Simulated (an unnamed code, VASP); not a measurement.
**One calculation of Li2S, two programs**

```
CELL_PARAMETERS angstrom
0.00000 3.08232 2.73984
3.08232 0.00000 2.73984
3.08232 3.08232 0.00000
ATOMIC_POSITIONS crystal
Li 0.25000 0.25000 0.25000
Li 0.75000 0.75000 0.75000
S 0.00000 0.00000 0.00000
```

Change from the starting cell: strain +0.080 along x and y, -0.040 along z, atoms carried along.

Alike in both runs: task single point; functional PBEsol; k mesh 8 × 8 × 8; occupations gaussian, width 0.05 eV; no spin polarisation.

|  | VASP | unnamed code |
| --- | --- | --- |
| version | VASP 6.6.1 | unnamed code |
| potentials or method | VASP PAW PBE potentials, release 64 (Li_sv, S) | scalar-relativistic, plane waves, PAW |
| plane-wave cutoff (eV) | 520 | 420 |
| valence electrons in the cell | 12 | 12 |

```csv
,VASP,unnamed code,unnamed code less VASP
gap on the k mesh at the Fermi level (eV),2.86,2.86,0.000
least direct gap on the mesh (eV),3.33,3.32,-0.012
```

 A k mesh can miss the band edges.
